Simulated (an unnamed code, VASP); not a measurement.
One calculation of NiH, two programs

```
CELL_PARAMETERS angstrom
1.88891 1.88891 0.00000
-1.88891 1.88891 0.00000
0.00000 0.00000 3.65861
ATOMIC_POSITIONS crystal
Ni 0.00000 0.00000 0.00000
Ni 0.50000 0.50000 0.50000
H 0.50000 0.50000 0.00000
H 0.00000 0.00000 0.50000
```

Change from the starting cell: biaxial strain in the a-b plane, c and atoms relaxed: +1.5 %.

Alike in both runs: functional PBE; k mesh 16 × 16 × 12; occupations gaussian, width 0.1 eV; no spin polarisation.

The unnamed code relaxed the structure, and its values are those at the end. VASP's run is a single point on that final structure, the one shown.

```csv
,VASP,unnamed code
version,VASP 6.6.1,unnamed code
potentials or method,"VASP PAW PBE potentials, release 64 (Ni, H)","scalar-relativistic, plane waves, PAW"
plane-wave cutoff (eV),520,420
valence electrons in the cell,22,38
```

|  | VASP | unnamed code | unnamed code less VASP |
| --- | --- | --- | --- |
| gap on the k mesh at the Fermi level (eV) | none | none | - |
| pressure (GPa) | -2.2 | -2.2 | +0.04 |

A gap of «none» marks a metal or a gap that the smearing closes. With one functional, cell and mesh, what is left measures potentials, basis and numerics. The two sets of potentials don't hold the same shells in valence.

Spin polarisation is off, so any magnetic state and its effect on volume and gap are missing.

Cost of the runs:

- unnamed code: 19 s of wall time on 1 thread (processor not recorded), started by `dft run input.yaml --threads 1 --pin off --max-ram 1331MiB --backend cpu --events-out ev --progress --plain --runs-dir out`.

Each time is that of a single run on a shared host, so it is rough. The unnamed code's time covers its whole relaxation, of 5 steps. The unnamed code was a development build. These times show the scale of the cost.
